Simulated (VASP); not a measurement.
ZrCu:

```xyz
2
Lattice="3.2527 0.0000 0.0000 0.0000 3.2527 0.0000 0.0000 0.0000 3.2527" Properties=species:S:1:pos:R:3 pbc="T T T"
Zr    1.6263    1.6263    1.6263
Cu    0.0000    0.0000    0.0000
```

The cell comes from a database or a generator and needn't be the stable form of this composition.

Base run:

- Program: VASP 6.6.1
- Functional: PBE
- Potentials or basis: VASP PAW PBE potentials, release 64 (Zr_sv, Cu)
- Cutoff: 520 eV
- k mesh: 8 × 8 × 8
- Occupations: gaussian, width 0.1 eV
- Spin: no spin polarisation

Its results: band gap on the k mesh none (metal or under the smearing width); pressure 2.2 GPa.

Q: The run is repeated on the same cell with these changes: k mesh from 8 × 8 × 8 to 4 × 4 × 4; further incar settings from ALGO = Fast; EDIFF = 1e-06; NBANDS = 18 to ALGO = Normal; EDIFF = 1e-06; NBANDS = 18. What comes out?

A: Band gap on the k mesh none (metal or under the smearing width); pressure 1.4 GPa.

Caveats: some runs use coarse meshes.

Of two timed runs behind this (PBE single point; inputs of 2 atoms), the shorter took 12 s of wall time and the longer 44 s, on one MPI rank of AMD EPYC 7R43 (Zen 3). Launch command: `mpirun -np 1 vasp_std > vasp.out`. The hosts were shared with other jobs.
